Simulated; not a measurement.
Computed with DFT PBE, scalar-relativistic, plane waves, PAW. Settings: cutoff 420 eV, Γ-centred meshes spaced at most about 0.3 Å⁻¹, and about 0.25 Å⁻¹ or finer for metals (2π included), Gaussian smearing. Spin is collinear in cells that carry moments; the others ran without spin or lost their moments.

Each guess is relaxed in cell and atoms at zero pressure, on a coarse mesh first where it starts far from rest and then on a converged one. The steps can't lower the symmetry of the start, but it can rise. Energies are static (0 K, no zero-point motion).

Two unrelaxed guesses for AlIn2N3:

A.

```
CELL_PARAMETERS angstrom
4.21341 0.00000 0.00000
0.00000 4.21341 0.00000
0.00000 0.00000 6.09831
ATOMIC_POSITIONS crystal
Al 0.50000 0.50000 0.50000
In 0.50000 0.00000 0.00000
In 0.00000 0.50000 0.00000
N 0.50000 0.00000 0.50000
N 0.00000 0.50000 0.50000
N 0.50000 0.50000 0.00000
```

B.

```
CELL_PARAMETERS angstrom
3.49116 -3.51489 0.00000
3.49116 3.51489 0.00000
0.00000 0.00000 4.61959
ATOMIC_POSITIONS crystal
Al 0.50000 0.50000 0.50000
In 0.24078 0.75922 0.00000
In 0.75922 0.24078 0.00000
N 0.00000 0.50000 0.00000
N 0.50000 0.00000 0.00000
N 0.00000 0.00000 0.00000
```

Problem. Where do they end, and which end is lower?

Solution. A ends lower, by 1.21 eV/atom. A: P4/mmm at 18.0 Å³/atom → P4/mmm at 14.5 Å³/atom; B: Cmmm at 18.9 Å³/atom → Cmmm at 23.1 Å³/atom. Counting N atoms around Al and In (those within 1.25 times the shortest such distance or 1.15 times the sum of covalent radii, 1.27 where that leaves under three; a plus sign parts nearer from farther groups; the shortest distance is added where it exceeds 1.18 times the sum of covalent radii), the end of A has Al 2+4, In 2+2 and the end of B has Al 12 from 3.8 Å, In 3. End of A. Conventional cell: a = 4.597 Å, c = 4.128 Å. Al has 2 N at 2.06 Å and 4 N at 2.30 Å; In has 2 N at 2.06 Å and 2 N at 2.30 Å; N on a site of symmetry mmm has 2 In at 2.06 Å and 2 Al at 2.30 Å; 1 more site not described. End of B. Conventional cell: a = 7.145 Å, b = 11.927 Å, c = 3.255 Å. Around Al lie 2 Al at 3.26 Å; In is surrounded by 3 N at 2.02–2.03 Å; N on a site of symmetry 2/m has 2 In at 2.02 Å; 1 more site not described.

Ends held by symmetry can be saddle points. Neither end is the lowest form computed: that has Al and In ordered on wurtzite sites, space group Cmc2_1 (No. 36), is reached from a Materials Project cell and lies 0.85 eV/atom below the better end. Even the lowest of the cells shown lies +0.48 eV/atom against the elements. The magnetic state reached may not be the lowest. Some types were kept out of the candidates beforehand, so the set may lack a known form.
